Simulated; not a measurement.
The system is EuCd2P2.

```
Eu Cd P
1.0
     4.33973    0.00000    0.00000
    -2.16986    3.75832    0.00000
     0.00000    0.00000    7.13262
Eu Cd P
1 2 2
Direct
  0.00000 0.00000 0.00000
  0.33333 0.66667 0.63841
  0.66667 0.33333 0.36159
  0.33333 0.66667 0.24703
  0.66667 0.33333 0.75297
```

The cell is a database's computed one.

* Program: an electronic-structure code
* Task: relaxation of cell and atoms
* Functional: RPBE
* Dispersion: D4
* Potentials or basis: built-in PAW
* Cutoff: 420 eV (not typed: the program's choice for these potentials)
* k mesh: 7 × 7 × 4
* Occupations: fermi-dirac, width 0.05 eV
* Spin: collinear spin, ferromagnetic start
* Starting moments: [7.0, 0.0, 0.0, 0.0, 0.0] μB

At the start: volume 23.27 Å³/atom.

Q: Where does the relaxation end?

A: It ends after 5 steps and the volume is 22.42 Å³/atom (-3.6 %); space group P-3m1 (No. 164, to 0.05 Å); moment 6.99 μB per cell.

Step by step:
```
step  energy change (eV)  largest force (eV/Å)  volume (Å³)
   1              0.0000                0.1550       116.33
   2             -0.0304                0.0670       110.85
   3             -0.0338                0.0109       112.23
   4             -0.0339                0.0013       112.12
   5             -0.0324                0.0015       112.12
```

Final structure:
```
Eu Cd P
1.0
     4.30898    0.00000    0.00000
    -2.15449    3.73168    0.00000
     0.00000    0.00000    6.97247
Eu Cd P
1 2 2
Cartesian
  0.0000 0.0000 0.0000
  0.0000 2.4878 4.4484
  2.1545 1.2439 2.5240
  0.0000 2.4878 1.6773
  2.1545 1.2439 5.2952
```

Caveat: the plane-wave basis is chosen anew once the cell has moved, so the energies of steps on either side of that aren't comparable; a cell with one magnetic atom can't hold antiferromagnetic order, which such compounds often take; without U or exact exchange the f levels are misplaced, which can close gaps and shift moments and volumes; the PAW data sets come from PBE, with cores solved anew for the run's functional, which leaves a small shift of forces and pressure.

Time and hardware: the RPBE+D4 cell relaxation behind this (5 atoms in its input) took 45 s of wall time on 2 threads of Intel Xeon Platinum 8488C (Sapphire Rapids), with a peak memory of 0.6 GiB. Launch command: `dft run input.yaml --threads 2 --pin off --max-ram 5632MiB --backend cpu --events-out ev --progress --plain --runs-dir out`. The host was shared, and the program was a development build.
